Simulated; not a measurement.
Crystal: SrPb.

```xyz
4
Lattice="2.5090 -6.1150 0.0000 2.5090 6.1150 0.0000 0.0000 0.0000 4.6480" Properties=species:S:1:pos:R:3 pbc="T T T"
Pb    2.5090    0.9539    1.1620
Pb    2.5090   -0.9539    3.4860
Sr    2.5090    4.5006    1.1620
Sr    2.5090   -4.5006    3.4860
```

Base run:

* Program: an electronic-structure code
* Functional: LDA
* Potentials or basis: all-electron LAPW, scalar-relativistic
* Cutoff: 209 eV (chosen from the basis error)
* Basis error allowed: 0.002 eV/atom
* k mesh: 6 × 6 × 6
* Occupations: fermi-dirac, width 0.05 eV
* Spin: no spin polarisation

Its results: pressure -1.1 GPa; largest force 0.535 eV/Å.

The run is repeated on the same cell with these changes: functional from LDA to r2SCAN. What comes out?

Pressure 1.4 GPa; largest force 0.677 eV/Å.

Timing: of two timed runs behind this (inputs of 4 atoms), the shorter needed 3 min of wall time and the longer 4 min, on 2 threads of Intel Xeon at 2.5 GHz (Skylake/Cascade Lake). The hosts were shared, and the program was a development build.
